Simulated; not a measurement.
**CaGaN: computed properties**

These are results of an electronic-structure code, DFT r2SCAN, scalar-relativistic, plane waves, PAW, not measurements.

Plane waves to 500 eV, a k mesh through Γ of 10×10×6 on the computed 6-atom cell and Gaussian smearing (0.10 eV); no spin polarisation.

The structure is relaxed at this level of theory with its symmetry kept. Whether it is the stable form of this composition wasn't checked.

It takes space group P4/nmm (No. 129, tetragonal). Conventional cell: a = 3.565 Å, b = 3.565 Å, c = 7.495 Å, α = 90.00°, β = 90.00°, γ = 90.00°. Ca (site symmetry 4mm) has 5 N at 2.41 to 2.53 Å as nearest neighbours. Ga (site symmetry 4mm) has 1 N at 1.84 Å as nearest neighbours. Around N (site symmetry 4mm) lie 1 Ga at 1.84 Å.

```
Volume per atom                                                   : 107.1 bohr³
Formation energy from the elements' standard states (uncorrected) : -0.858 eV/atom
Generalised Kohn–Sham band gap                                    : none (metal)
Density of states at the Fermi level                              : 0.86 states/eV per cell
Löwdin character within 0.5 eV of the Fermi level                 : Ga 4p 42 %, N 2p 35 %, Ga 4s 12 %, unprojected 8 %
Bader charges (e)                                                 : Ca (2 in the cell) 1.46, Ga (2 in the cell) 0.30, N (2 in the cell) -1.77
```

Cost: 1 run of about 3 core-minutes, on Arm Neoverse V1 (shared hosts).